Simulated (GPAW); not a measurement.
The system is SbAs.

```
CELL_PARAMETERS angstrom
2.03271 1.17359 3.71659
-2.03271 1.17359 3.71659
0.00000 -2.34718 3.71659
ATOMIC_POSITIONS crystal
Sb 0.77090 0.77090 0.77090
As 0.22910 0.22910 0.22910
```

The cell is a database's computed one.

```yaml
Program: GPAW 26.7.0
Task: relaxation of cell and atoms
Functional: r2SCAN
Dispersion: D3(BJ)
Potentials_or_basis: GPAW PAW data sets (gpaw-data 1.2.1)
Cutoff: 600 eV
Basis: pw
k_mesh: 6 × 6 × 6
Occupations: fermi-dirac, width 0.05 eV
Spin: no spin polarisation
```

At the start: pressure -1.7 GPa; volume 26.60 Å³/atom.

Where does the relaxation end?

Over 23 steps the energy falls by 4.7 meV/atom and the volume is 25.64 Å³/atom (-3.6 %); space group R3m (No. 160, to 0.05 Å).

Step by step:
| step | energy change (eV) | largest force (eV/Å) | pressure (GPa) | volume (Å³) |
| --- | --- | --- | --- | --- |
| 1 | 0.0000 | 0.1202 | -1.69 | 53.20 |
| 2 | -0.0024 | 0.0789 | -1.39 | 52.97 |
| 3 | -0.0054 | 0.0046 | -0.85 | 52.57 |
| 4 | -0.0068 | 0.0837 | -0.15 | 52.06 |
| 5 | -0.0064 | 0.1486 | 0.48 | 51.57 |
| 6 | -0.0066 | 0.1418 | 0.44 | 51.58 |
| 7 | -0.0069 | 0.1286 | 0.37 | 51.61 |
| 8 | -0.0073 | 0.1097 | 0.28 | 51.65 |
| 9 | -0.0076 | 0.0862 | 0.16 | 51.70 |
| 10 | -0.0080 | 0.0600 | 0.02 | 51.75 |
| 11 | -0.0082 | 0.0329 | -0.11 | 51.80 |
| 12 | -0.0083 | 0.0076 | -0.23 | 51.84 |
| 13 | -0.0084 | 0.0151 | -0.33 | 51.85 |
| 14 | -0.0084 | 0.0322 | -0.38 | 51.84 |
| 15 | -0.0086 | 0.0415 | -0.39 | 51.79 |
| 16 | -0.0088 | 0.0410 | -0.34 | 51.71 |
| 17 | -0.0091 | 0.0300 | -0.22 | 51.58 |
| 18 | -0.0093 | 0.0090 | -0.04 | 51.42 |
| 19 | -0.0093 | 0.0174 | 0.17 | 51.24 |
| 20 | -0.0093 | 0.0165 | 0.16 | 51.25 |
| 21 | -0.0093 | 0.0144 | 0.14 | 51.26 |
| 22 | -0.0093 | 0.0115 | 0.12 | 51.27 |
| 23 | -0.0093 | 0.0079 | 0.09 | 51.29 |

Final structure:
```
Sb As
1.0
     2.02081    1.16671    3.62548
    -2.02081    1.16671    3.62548
     0.00000   -2.33343    3.62548
Sb As
1 1
Direct
  0.77000 0.77000 0.77000
  0.23001 0.23001 0.23001
```

Caveat: the real-space grid changes only in steps as the cell moves; the PAW data sets were made with another functional, which shifts forces and pressure a little; pairwise dispersion overbinds metals, which lowers pressure and volume.

Run time: a run of the r2SCAN+D3(BJ) cell relaxation behind this (2 atoms in its input) took 27 min on one thread of Arm Neoverse V2. The host was shared with other jobs.
